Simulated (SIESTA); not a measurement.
Ge2Mo:

```
Mo Ge
1.0
    -1.66010    1.66010    4.09319
     1.66010   -1.66010    4.09319
     1.66010    1.66010   -4.09319
Mo Ge
1 2
Cartesian
  0.0000 0.0000 0.0000
  0.0000 0.0000 2.7697
  0.0000 0.0000 5.4167
```

The cell comes from a database or a generator and needn't be the stable form of this composition.

- Program: SIESTA 5.4.2
- Task: single point
- Functional: PBE
- Potentials or basis: PseudoDojo 0.4 standard (PBE files)
- Basis: DZP (energy shift 0.002 Ry)
- Grid cutoff: 800 Ry
- Energy shift: 0.002 Ry
- k mesh: 11 × 11 × 11
- Occupations: fermi-dirac, width 0.05 eV
- Spin: no spin polarisation

On this cell: pressure 7.7 GPa; largest force 0.275 eV/Å; band gap on the k mesh none (metal or under the smearing width).

The same run follows on a disturbed copy (atoms moved at random, drawn with an rms of 0.05 Å):

```
Mo Ge
1.0
    -1.66010    1.66010    4.09319
     1.66010   -1.66010    4.09319
     1.66010    1.66010   -4.09319
Mo Ge
1 2
Direct
  0.01634 0.99462 0.00767
  0.33169 0.32600 0.98236
  0.66364 0.66549 0.00999
```

Q: What changes?

A: The energy (extrapolated to zero smearing) moves by +11.2 meV/atom; pressure 8.5 GPa; largest force 0.673 eV/Å; band gap on the k mesh none (metal or under the smearing width).

Forces on the atoms (eV/Å):
```
Mo   0.150 -0.484 -0.244
Ge   0.273  0.429 -0.277
Ge  -0.422  0.055  0.521
```

Stress tensor (GPa, compression positive):
```
 6.90 -0.03 -0.24
-0.03  6.84  0.04
-0.24  0.04 11.72
```

Caveats: semicore shells carry a single zeta, which can move pressures by several GPa and volumes by a few percent; the basis of atomic orbitals isn't converged, which shifts pressures, moduli and gaps.

Run times: of two timed runs behind this (PBE single point; inputs of 3 atoms), the shorter needed 5.5 min of wall time and the longer 5.7 min, on one thread of Arm Neoverse V1. Launch command: `siesta Ge2Mo.fdf > Ge2Mo.out 2>&1`. The hosts were shared with other jobs, which can slow a run.
